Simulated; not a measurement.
CaCl2:

```
Ca Cl
1.0
     6.40524    0.00000    0.00000
     0.00000    6.40524    0.00000
     0.00000    0.00000    4.18433
Ca Cl
2 4
Direct
  0.00000 0.00000 0.00000
  0.50000 0.50000 0.50000
  0.19680 0.80320 0.50000
  0.30320 0.30320 0.00000
  0.80320 0.19680 0.50000
  0.69680 0.69680 0.00000
```

The cell comes from a database or a generator and needn't be the stable form of this composition.

Program: an electronic-structure code. Alike in all runs: task band structure; potentials or basis all-electron LAPW, scalar-relativistic; no spin polarisation; cell as given; k mesh 4 × 4 × 7; smearing fermi-dirac 0.05 eV; basis error allowed 0.002 eV/atom.

**Question.** Order these runs on this cell by their band gap on the k mesh, lowest first.
A. level r2SCAN; cutoff (eV) 172
B. level LDA; cutoff (eV) 171
C. level PBEsol; cutoff (eV) 172

**Answer.** B (5.05 eV), C (5.23 eV), A (5.92 eV).

Cost: 3 timed runs behind this (inputs of 6 atoms) took 23 to 24 s of wall time each, on 4 threads of Intel Xeon at 2.5 GHz (Skylake/Cascade Lake). The hosts were shared with other jobs. The program was a development build.
